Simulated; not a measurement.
MnI2:

```
I Mn
1.0
     4.16000    0.00000    0.00000
    -2.08000    3.60267    0.00000
     0.00000    0.00000    6.82000
I Mn
2 1
Direct
  0.66667 0.33333 0.75000
  0.33333 0.66667 0.25000
  0.00000 0.00000 0.00000
```

Program: an electronic-structure code. Alike in all runs: task single point; level PBE; potentials or basis built-in PAW; spin collinear, ferromagnetic start; cell as given; k mesh 6 × 6 × 4; cutoff (eV) 420; smearing fermi-dirac 0.05 eV.

Task: Order these runs on this cell by their pressure, lowest first.
A. fixed moment (μB) 5.0
B. fixed moment (μB) 4.0
C. fixed moment (μB) 8.0
D. fixed moment (μB) 1.0
E. fixed moment (μB) 6.0

Result: D (-4.3 GPa), B (-2.7 GPa), A (-0.5 GPa), E (1.9 GPa), C (7.7 GPa).

Caveats: this functional lacks dispersion, which binds the layers, so the pressure and a relaxed spacing across them are unreliable; the total moment is fixed, so each spin has its own Fermi level; the thresholds are loose for stress.

Time and hardware: 5 timed runs behind this (PBE single point; inputs of 3 atoms) needed 6.6 to 10 s of wall time each (median 7.4 s), on 2 threads of Arm Neoverse V1. The hosts were shared, and the program was a development build.
